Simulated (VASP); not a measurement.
# FeNi (Tetrataenite) (P4/mmm) in VASP: a series of runs

Runs on FeNi (Tetrataenite). Level: PBE. Tasks: single point.

All numbers are computed with VASP 6.6.1; they aren't measurements. Logs are shortened: lines on timing, memory, paths and dates and some standing lists are left out, and cuts for length are marked.

### Step 1. The crystal as given

It takes space group P4/mmm (No. 123, tetragonal). The conventional cell has a = 2.533 Å, b = 2.533 Å, c = 3.582 Å, α = 90.00°, β = 90.00°, γ = 90.00°. Ni (site symmetry 4/mmm) has 8 Fe at 2.53 Å and 4 Ni at 2.53 Å as nearest neighbours. Fe (site symmetry 4/mmm) has 8 Ni at 2.53 Å and 4 Fe at 2.53 Å as nearest neighbours.

### Step 2. Single point, PBE, collinear spin, ferromagnetic start

Input file INCAR:

```
SYSTEM = FeNi
PREC = Accurate
ENCUT = 460
EDIFF = 1E-5
ISMEAR = 0
SIGMA = 0.15
LREAL = .False.
LASPH = .True.
NELM = 100
ALGO = Normal
ISIF = 2
LWAVE = .False.
LCHARG = .False.
ISPIN = 2
MAGMOM = 1 3
LORBIT = 11
LMAXMIX = 4
GGA = PE
NBANDS = 20
ADDGRID = .False.
```

Input file KPOINTS:

```
Automatic mesh
0
Gamma
  8 8 6
  0 0 0
```

Input file POSCAR:

```
FeNi
1.0
    2.5330000000      0.0000000000      0.0000000000
    0.0000000000      2.5330000000      0.0000000000
    0.0000000000      0.0000000000      3.5820000000
Ni Fe
1 1
Direct
    0.5000000000      0.5000000000      0.5000000000
    0.0000000000      0.0000000000      0.0000000000
```

Potentials or basis: VASP PAW PBE potentials, release 64 (Ni, Fe).

Launch:

```console
$ cat potpaw_PBE.64/Ni/POTCAR potpaw_PBE.64/Fe/POTCAR > POTCAR
$ mpirun -np 1 vasp_std > vasp.out
```

OUTCAR:

```text
SYSTEM = FeNi
   PREC = Accurate
   ENCUT = 460
   EDIFF = 1E-5
   ISMEAR = 0
   LREAL = .False.
   LASPH = .True.
   NELM = 100
   ISIF = 2
   ISPIN = 2
   LORBIT = 11
   GGA = PE

 Found     60 irreducible k-points:

 Following reciprocal coordinates:
            Coordinates               Weight
  0.000000  0.000000  0.000000      1.000000
  0.125000  0.000000  0.000000      4.000000
  0.250000  0.000000  0.000000      4.000000
  0.375000  0.000000  0.000000      4.000000
  0.500000  0.000000  0.000000      2.000000
  0.125000  0.125000  0.000000      4.000000
   k-points           NKPTS =     60   k-points in BZ     NKDIM =     60   number of bands    NBANDS=     20
   number of dos      NEDOS =    301   number of ions     NIONS =      2
   total plane-waves  NPLWV =   9072
   dimension x,y,z NGX =    18 NGY =   18 NGZ =   28
   dimension x,y,z NGXF=    36 NGYF=   36 NGZF=   56
   ions per type =               1   1
   NGX,Y,Z   is equivalent  to a cutoff of  11.81, 11.81, 13.00 a.u.
   NGXF,Y,Z  is equivalent  to a cutoff of  23.63, 23.63, 25.99 a.u.
 SYSTEM =  FeNi
   PREC   = accura    normal or accurate (medium, high low for compatibility)
   ISTART =      0    job   : 0-new  1-cont  2-samecut
   ICHARG =      2    charge: 1-file 2-atom 10-const
   ISPIN  =      2    spin polarized calculation?
   LNONCOLLINEAR =      F non collinear calculations
   LSORBIT =      F    spin-orbit coupling
   LASPH  =      T    aspherical Exc in radial PAW
   ENCUT  =  460.0 eV  33.81 Ry    5.81 a.u.   4.43  4.43  6.26*2*pi/ulx,y,z
   NELM   =    100;   NELMIN=  2; NELMDL= -5     # of ELM steps
   EDIFF  = 0.1E-04   stopping-criterion for ELM
   LREAL  =      F    real-space projection
   EDIFFG = 0.1E-03   stopping-criterion for IOM
   NSW    =      0    number of steps for IOM
   IBRION =     -1    ionic relax: 0-MD 1-quasi-New 2-CG
[... 8 lines left out ...]
   EMIN   =  10.00;   EMAX   =-10.00  energy-range for DOS
   EFERMI =   0.00;   METHOD = LEGACY
   ISMEAR =     0;   SIGMA  =   0.15  broadening in eV -4-tet -1-fermi 0-gaus
   EFERMI_NEDOS =   21; number of points for ismear=-14 and -15
   IALGO  =     38    algorithm
[... 12 lines left out ...]
   LRPA    =     F    only Hartree local field effects (RPA)
 spin polarized calculation
 Gauss-broadening in eV      SIGMA  =   0.15
  energy-cutoff  :      460.00
  volume of cell :       22.98
 maximum number of plane-waves:       537
 NGX is ok and might be reduce to    18
   NGX =  9   NGY =  9   NGZ = 13

 number of electron      17.9999995 magnetization       3.3472037

 Free energy of the ion-electron system (eV)
  ---------------------------------------------------
  ext. energy  EPLUGINS =         0.00000000
  ---------------------------------------------------
  free energy    TOTEN  =       -13.85442823 eV

  energy without entropy =      -13.84064863  energy(sigma->0) =      -13.84753843

 E-fermi :   7.2986     XC(G=0): -12.9882

 val. band max:        7.2649493230   @ k =   0.3750   0.3750   0.0000
 cond. band min:       7.3387849554   @ k =   0.2500   0.2500   0.1667
 fundamental gap:      0.0738356324
 Fermi energy:         7.2986396828

 spin component 1

 k-point     1 :       0.0000    0.0000    0.0000
  band No.  band energies     occupation
      1      -1.3609      1.00000
      2       2.3587      1.00000
      3       3.0032      1.00000
      4       4.7933      1.00000
      5       4.7933      1.00000
      6       4.8268      1.00000
[... 12 lines left out ...]
     19      33.8660      0.00000
     20      33.9170      0.00000

 k-point     2 :       0.1250    0.0000    0.0000
  band No.  band energies     occupation
      1      -0.9664      1.00000
      2       2.5612      1.00000
      3       3.1471      1.00000
      4       4.6725      1.00000
      5       4.8790      1.00000
      6       4.9278      1.00000
[... 12 lines left out ...]
     19      32.4623      0.00000
     20      32.6403      0.00000

 k-point     3 :       0.2500    0.0000    0.0000
  band No.  band energies     occupation
      1       0.1496      1.00000
      2       3.0589      1.00000
      3       3.5019      1.00000
      4       4.3767      1.00000
      5       5.0191      1.00000
      6       5.1202      1.00000
[... 12 lines left out ...]
     19      33.4563      0.00000
     20      34.7623      0.00000

 k-point     4 :       0.3750    0.0000    0.0000
  band No.  band energies     occupation
      1       1.7323      1.00000
      2       3.5997      1.00000
      3       3.7721      1.00000
      4       4.0601      1.00000
      5       4.5855      1.00000
      6       4.8040      1.00000
[... 12 lines left out ...]
     19      32.1932      0.00000
     20      33.1001      0.00000

 k-point     5 :       0.5000    0.0000    0.0000
  band No.  band energies     occupation
      1       3.1045      1.00000
      2       3.2089      1.00000
      3       3.9182      1.00000
      4       4.1186      1.00000
      5       4.3920      1.00000
      6       4.4968      1.00000
[... 12 lines left out ...]
     19      29.9204      0.00000
     20      30.3913      0.00000

 k-point     6 :       0.1250    0.1250    0.0000
  band No.  band energies     occupation
      1      -0.5817      1.00000
      2       2.7421      1.00000
      3       3.3013      1.00000
      4       4.5060      1.00000
      5       5.0044      1.00000
      6       5.0573      1.00000
[... 12 lines left out ...]
     19      30.3068      0.00000
     20      31.2199      0.00000

 [... further k-points ...]

 spin component 2

 k-point     1 :       0.0000    0.0000    0.0000
  band No.  band energies     occupation
      1      -1.2614      1.00000
      2       3.5322      1.00000
      3       4.2211      1.00000
      4       6.0597      1.00000
      5       6.0597      1.00000
      6       6.5036      1.00000
[... 12 lines left out ...]
     19      34.1549      0.00000
     20      34.1663      0.00000

 k-point     2 :       0.1250    0.0000    0.0000
  band No.  band energies     occupation
      1      -0.8655      1.00000
      2       3.7509      1.00000
      3       4.3481      1.00000
      4       5.8897      1.00000
      5       6.1315      1.00000
      6       6.6197      1.00000
[... 12 lines left out ...]
     19      32.8678      0.00000
     20      32.9005      0.00000

 k-point     3 :       0.2500    0.0000    0.0000
  band No.  band energies     occupation
      1       0.2663      1.00000
      2       4.2992      1.00000
      3       4.6244      1.00000
      4       5.4897      1.00000
      5       6.3187      1.00000
      6       6.5406      1.00000
[... 12 lines left out ...]
     19      33.5104      0.00000
     20      34.8168      0.00000

 k-point     4 :       0.3750    0.0000    0.0000
  band No.  band energies     occupation
      1       1.9337      1.00000
      2       4.6240      1.00000
      3       4.9381      1.00000
      4       5.1105      1.00000
      5       6.1988      1.00000
      6       6.2956      1.00000
[... 12 lines left out ...]
     19      32.2622      0.00000
     20      33.4886      0.00000

 k-point     5 :       0.5000    0.0000    0.0000
  band No.  band energies     occupation
      1       3.4801      1.00000
      2       3.8685      1.00000
      3       4.9611      1.00000
      4       5.2710      1.00000
      5       5.9871      1.00000
      6       6.1971      1.00000
[... 12 lines left out ...]
     19      30.2972      0.00000
     20      30.5603      0.00000

 k-point     6 :       0.1250    0.1250    0.0000
  band No.  band energies     occupation
      1      -0.4779      1.00000
      2       3.9407      1.00000
      3       4.4920      1.00000
      4       5.7758      1.00000
      5       6.0453      1.00000
      6       6.6626      1.00000
[... 12 lines left out ...]
     19      30.7480      0.00000
     20      31.2490      0.00000

 [... further k-points ...]
[... 5 lines left out ...]
  --------------------------------------------------------------------------------------
  -------------------------------------------------------------------------------------
  Total       -0.4083822     -0.4083822     -0.3737283      0.0000000      0.0000000      0.0000000
  in kB      -28.4696029    -28.4696029    -26.0537717      0.0000000      0.0000000      0.0000000
  external PRESSURE =     -27.6643258 kB  Pullay stress =       0.0000000 kB

 VOLUME and BASIS-vectors are now :
 -----------------------------------------------------------------------------
  energy-cutoff  :      460.00
  volume of cell :       22.98
      direct lattice vectors                 reciprocal lattice vectors
     2.533000000  0.000000000  0.000000000     0.394788788  0.000000000  0.000000000
     0.000000000  2.533000000  0.000000000     0.000000000  0.394788788  0.000000000
     0.000000000  0.000000000  3.582000000     0.000000000  0.000000000  0.279173646

 POSITION                                       TOTAL-FORCE (eV/Angst)
 -----------------------------------------------------------------------------------
      1.26650      1.26650      1.79100         0.000000      0.000000      0.000000
      0.00000      0.00000      0.00000         0.000000      0.000000      0.000000
 -----------------------------------------------------------------------------------
    total drift:                                0.000000     -0.000000     -0.000000

  FREE ENERGIE OF THE ION-ELECTRON SYSTEM (eV)
  ---------------------------------------------------
  free  energy   TOTEN  =       -13.8544282252 eV

  energy  without entropy=      -13.8406486258  energy(sigma->0) =      -13.84753843

 total charge

# of ion       s       p       d       tot
------------------------------------------
    1        0.508   0.514   8.302   9.324
    2        0.467   0.490   6.169   7.125
--------------------------------------------------
tot          0.974   1.003  14.471  16.449

 magnetization (x)

# of ion       s       p       d       tot
------------------------------------------
    1       -0.027  -0.059   0.743   0.656
    2        0.003  -0.017   2.718   2.703
--------------------------------------------------
tot         -0.025  -0.077   3.461   3.359
```

Wall time 22 s (1 thread of Intel Xeon 6975P-C (Granite Rapids), shared host); peak memory 0.16 GiB.

The run converged, but some of its settings lie outside the range that counts as converged, so its numbers aren't taken as properties of the crystal.

What came out:

```
Free energy                                           : -13.8544 eV
Pressure                                              : -2.8 GPa
Band gap on the k mesh                                : none (metal or under the smearing width)
Net moment                                            : 3.35 μB per cell
Site moments                                          : Ni +0.66; Fe +2.70 μB
Valence electrons inside the program's atomic spheres : Ni 9.32; Fe 7.12
```

### Step 3. Single point, PBE, collinear spin, ferromagnetic start

INCAR is that of step 2.

KPOINTS is that of step 2.

Input file POSCAR:

```
FeNi
1.0
    2.5330000000      0.0000000000      0.0000000000
    0.0000000000      2.5330000000      0.0000000000
    0.0000000000      0.0000000000      3.5820000000
Ni Fe
1 1
Direct
    0.5339710000      0.5117440000      0.5320560000
   -0.0338950000     -0.0032900000      0.0206200000
```

Potentials or basis: VASP PAW PBE potentials, release 64 (Ni, Fe).

Launch:

```console
$ cat potpaw_PBE.64/Ni/POTCAR potpaw_PBE.64/Fe/POTCAR > POTCAR
$ mpirun -np 1 vasp_std > vasp.out
```

Run time: 56 s. Hardware: 1 thread of Intel Xeon 6975P-C (Granite Rapids), shared host; peak memory 0.23 GiB.

These settings aren't checked as converged: the numbers below hold their error.

What came out:

```yaml
Free_energy: -13.7818 eV
Pressure: -0.9 GPa
Largest_force: 0.818 eV/Å
Band_gap_on_the_k_mesh: none (metal or under the smearing width)
Net_moment: 3.34 μB per cell
Site_moments: Ni +0.66; Fe +2.69 μB
Valence_electrons_inside_the_program's_atomic_spheres: Ni 9.34; Fe 7.14
```

### Step 4. Single point, PBE, collinear spin, ferromagnetic start

INCAR, as its differences from that of step 3:

```diff
@@ -3,3 +3,3 @@
 ENCUT = 460
-EDIFF = 1E-5
+EDIFF = 1E-6
 ISMEAR = 0
@@ -19,2 +19,2 @@
 NBANDS = 20
-ADDGRID = .False.
+ADDGRID = .True.
```

KPOINTS is that of step 3.

Input file POSCAR:

```
FeNi
1.0
    2.5330000000      0.0000000000      0.0000000000
    0.0000000000      2.5330000000      0.0000000000
    0.0000000000      0.0000000000      3.5820000000
Ni Fe
1 1
Direct
    0.5000000000      0.5000000000      0.5000000000
    0.0000000000      0.0000000000      0.0000000000
```

Launch:

```console
$ cat potpaw_PBE.64/Ni/POTCAR potpaw_PBE.64/Fe/POTCAR > POTCAR
$ mpirun -np 1 vasp_std > vasp.out
```

Run time: 32 s. Hardware: 1 thread of Intel Xeon 6975P-C (Granite Rapids), shared host; peak memory 0.2 GiB.

These settings aren't checked as converged: the numbers below hold their error.

What came out:

```yaml
Free_energy: -13.8544 eV
Pressure: -2.5 GPa
Band_gap_on_the_k_mesh: none (metal or under the smearing width)
Net_moment: 3.35 μB per cell
Site_moments: Ni +0.66; Fe +2.70 μB
Valence_electrons_inside_the_program's_atomic_spheres: Ni 9.32; Fe 7.12
```

### Step 5. Single point, PBE, collinear spin, ferromagnetic start

INCAR is that of step 4.

KPOINTS is that of step 4.

Input file POSCAR:

```
FeNi
1.0
    2.5330000000      0.0000000000      0.0000000000
    0.0000000000      2.5330000000      0.0000000000
    0.0000000000      0.0000000000      3.5820000000
Ni Fe
1 1
Direct
    0.5339710000      0.5117440000      0.5320560000
   -0.0338950000     -0.0032900000      0.0206200000
```

Potentials or basis: VASP PAW PBE potentials, release 64 (Ni, Fe).

Launch:

```console
$ cat potpaw_PBE.64/Ni/POTCAR potpaw_PBE.64/Fe/POTCAR > POTCAR
$ mpirun -np 1 vasp_std > vasp.out
```

OUTCAR:

```text
SYSTEM = FeNi
   PREC = Accurate
   ENCUT = 460
   EDIFF = 1E-6
   ISMEAR = 0
   LREAL = .False.
   LASPH = .True.
   NELM = 100
   ISIF = 2
   ISPIN = 2
   LORBIT = 11
   GGA = PE

 Found    196 irreducible k-points:

 Following reciprocal coordinates:
            Coordinates               Weight
  0.000000  0.000000  0.000000      1.000000
  0.125000  0.000000  0.000000      2.000000
  0.000000  0.125000  0.000000      2.000000
  0.250000  0.000000  0.000000      2.000000
  0.000000  0.250000  0.000000      2.000000
  0.375000  0.000000  0.000000      2.000000
   k-points           NKPTS =    196   k-points in BZ     NKDIM =    196   number of bands    NBANDS=     20
[... 369 lines left out ...]
 -----------------------------------------------------------------------------
  energy-cutoff  :      460.00
  volume of cell :       22.98
      direct lattice vectors                 reciprocal lattice vectors
     2.533000000  0.000000000  0.000000000     0.394788788  0.000000000  0.000000000
     0.000000000  2.533000000  0.000000000     0.000000000  0.394788788  0.000000000
     0.000000000  0.000000000  3.582000000     0.000000000  0.000000000  0.279173646

 POSITION                                       TOTAL-FORCE (eV/Angst)
 -----------------------------------------------------------------------------------
      1.35255      1.29625      1.90582        -0.715470     -0.165227     -0.359241
      2.44714      2.52467      0.07386         0.715470      0.165227      0.359241
 -----------------------------------------------------------------------------------
    total drift:                               -0.000340     -0.000177     -0.000184

  FREE ENERGIE OF THE ION-ELECTRON SYSTEM (eV)
  ---------------------------------------------------
  free  energy   TOTEN  =       -13.7818089603 eV

  energy  without entropy=      -13.7652059967  energy(sigma->0) =      -13.77350748

 total charge

# of ion       s       p       d       tot
------------------------------------------
    1        0.512   0.516   8.308   9.336
    2        0.470   0.491   6.178   7.139
--------------------------------------------------
tot          0.982   1.007  14.487  16.475

 magnetization (x)

# of ion       s       p       d       tot
------------------------------------------
    1       -0.028  -0.060   0.743   0.655
    2        0.002  -0.019   2.706   2.689
--------------------------------------------------
tot         -0.026  -0.080   3.450   3.344
```

OSZICAR:

```text
N       E                     dE             d eps       ncg     rms          rms(c)
DAV:   1     0.826621429977E+02    0.82662E+02   -0.73626E+03 16792   0.110E+03
DAV:   2    -0.114961953263E+02   -0.94158E+02   -0.84755E+02 15900   0.209E+02
DAV:   3    -0.157209439883E+02   -0.42247E+01   -0.40598E+01 17624   0.544E+01
DAV:   4    -0.157648646627E+02   -0.43921E-01   -0.43895E-01 17656   0.513E+00
DAV:   5    -0.157659168668E+02   -0.10522E-02   -0.10522E-02 17456   0.783E-01    0.147E+01
DAV:   6    -0.142128551658E+02    0.15531E+01   -0.78553E+00 17380   0.573E+01    0.967E+00
DAV:   7    -0.141426309441E+02    0.70224E-01   -0.23722E+00 19088   0.370E+01    0.948E+00
DAV:   8    -0.138306387199E+02    0.31199E+00   -0.14039E+00 20316   0.287E+01    0.452E+00
DAV:   9    -0.137933987742E+02    0.37240E-01   -0.89607E-02 24040   0.671E+00    0.181E+00
DAV:  10    -0.137817583234E+02    0.11640E-01   -0.99123E-03 25364   0.204E+00    0.534E-01
DAV:  11    -0.137817891293E+02   -0.30806E-04   -0.12595E-03 21844   0.444E-01    0.156E-01
DAV:  12    -0.137818163107E+02   -0.27181E-04   -0.13648E-04 22016   0.267E-01    0.789E-02
DAV:  13    -0.137818063695E+02    0.99413E-05   -0.23430E-05 24144   0.101E-01    0.310E-02
DAV:  14    -0.137818083594E+02   -0.19900E-05   -0.43058E-06 14864   0.393E-02    0.895E-03
DAV:  15    -0.137818089603E+02   -0.60086E-06   -0.14003E-06  9656   0.193E-02
   1 F= -.13781809E+02 E0= -.13773507E+02  d E =-.166030E-01  mag=     3.3363
```

Wall time 84 s (1 thread of Intel Xeon 6975P-C (Granite Rapids), shared host); peak memory 0.27 GiB.

The run converged, but some of its settings lie outside the range that counts as converged, so its numbers aren't taken as properties of the crystal.

Results:

* Free energy: -13.7818 eV
* Pressure: -1.0 GPa
* Largest force: 0.817 eV/Å
* Band gap on the k mesh: none (metal or under the smearing width)
* Net moment: 3.34 μB per cell
* Site moments: Ni +0.66; Fe +2.69 μB
* Valence electrons inside the program's atomic spheres: Ni 9.34; Fe 7.14
